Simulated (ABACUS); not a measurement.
Ge:

```
Ge
1.0
     0.00000    2.82891    2.82891
     2.82891    0.00000    2.82891
     2.82891    2.82891    0.00000
Ge
2
Direct
  0.75000 0.75000 0.75000
  0.50000 0.50000 0.50000
```

Program: ABACUS 3.10.1. Alike in all runs: task single point; no spin polarisation; cell as given; smearing fermi-dirac 0.05 eV.

Order these runs on this cell by their pressure, lowest first.
A. level r2SCAN; potentials or basis SG15 ONCV 1.2 PBE, plane waves; k mesh 5 × 5 × 5; cutoff (eV) 1238; SCF threshold on the density 1e-08; eigensolver dav; mesh quality coarse
B. level PBEsol; potentials or basis PseudoDojo NC SR 0.4.1 PBE standard, DZP LCAO (the cutoffs set its grid); k mesh 7 × 7 × 7; cutoff (eV) 1361; SCF threshold on the density 1e-07; eigensolver genelpa; orbital files Ge Ge_confined-atom_7au_2s2p2d.orb; mesh quality not flagged
C. level TASK; potentials or basis SG15 ONCV 1.2 PBE, plane waves; k mesh 5 × 5 × 5; cutoff (eV) 1238; SCF threshold on the density 1e-08; eigensolver dav; mesh quality coarse

A (-1.1 GPa), B (1.6 GPa), C (332.2 GPa).

Caveats: some runs use coarse meshes; the potentials were made for another functional, which shifts forces and pressure; the pressure on the cell as given is tens of GPa (some runs); the atomic orbitals were generated for these runs and aren't a published set (some runs); the basis of atomic orbitals isn't converged, which shifts pressures, moduli and gaps (some runs).

Wall-clock times with 2 atoms in the input: PBEsol band structure, 6.8 s on 4 MPI ranks of Intel Xeon Platinum 8259CL (Skylake/Cascade Lake); TASK band structure, 18 s on 4 MPI ranks of Intel Xeon 6975P-C (Granite Rapids); r2SCAN band structure, 31 s on 4 MPI ranks of Intel Xeon Platinum 8259CL (Skylake/Cascade Lake). Launch command: `OMP_NUM_THREADS=1 mpirun -np 4 abacus > log`. This isn't a like-for-like benchmark. The hosts were shared, so the times are rough.
